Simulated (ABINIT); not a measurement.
Runs of ABINIT 10.8.3 (patched build) on CaF2 (Fluorite). It takes space group Fm-3m (No. 225, cubic). The conventional cell has a = 5.462 Å, b = 5.462 Å, c = 5.462 Å, α = 90.00°, β = 90.00°, γ = 90.00°. Ca (site symmetry m-3m) has 8 F at 2.37 Å as nearest neighbours. F (site symmetry -43m) has 4 Ca at 2.37 Å as nearest neighbours. 

```csv
task,level,potentials or basis,cell,cutoff (eV),fine-grid cutoff,gap on the mesh (eV),pressure (GPa)
band structure,PBE,JTH PAW PBE v2.0,as given,626,1224.51 eV,7.29,2.0
band structure,r2SCAN,JTH PAW PBE v2.0,as given,762,1360.57 eV,7.95,-2.0
band structure,PBEsol,JTH PAW PBE v2.0,as given,626,1224.51 eV,7.10,(a)
single point,PBE,JTH PAW PBE v2.0,as given,626,1224.51 eV,7.29,2.0
band structure,LDA,JTH PAW LDA v2.0,as given,626,1224.51 eV,(b),-6.7
single point,PBE,JTH PAW PBE v2.0,"atoms moved at random, drawn with an rms of 0.05 Å",626,1224.51 eV,7.26,2.3
```

Alike in all rows: no spin polarisation; k mesh 8 × 8 × 8; smearing fermi-dirac 0.05 eV.

Q: Estimate the missing entries.

A: (a) -2.1; (b) 6.91.

Caveats: the PAW data sets were made with another functional, which shifts forces and pressure a little (some runs).

A k mesh can miss the band edges.

Wall-clock times with 3 atoms in the input: LDA band structure, 44 s; PBE band structure, 48 s; PBEsol band structure, 51 s; PBE single point (2 runs), 19 s to 2.7 min each; r2SCAN band structure, 3.7 min. They ran on one thread of Arm Neoverse V2. Launch command: `abinit run.abi > log 2>&1`. This isn't a like-for-like benchmark. The hosts were shared with other jobs, which can slow a run.
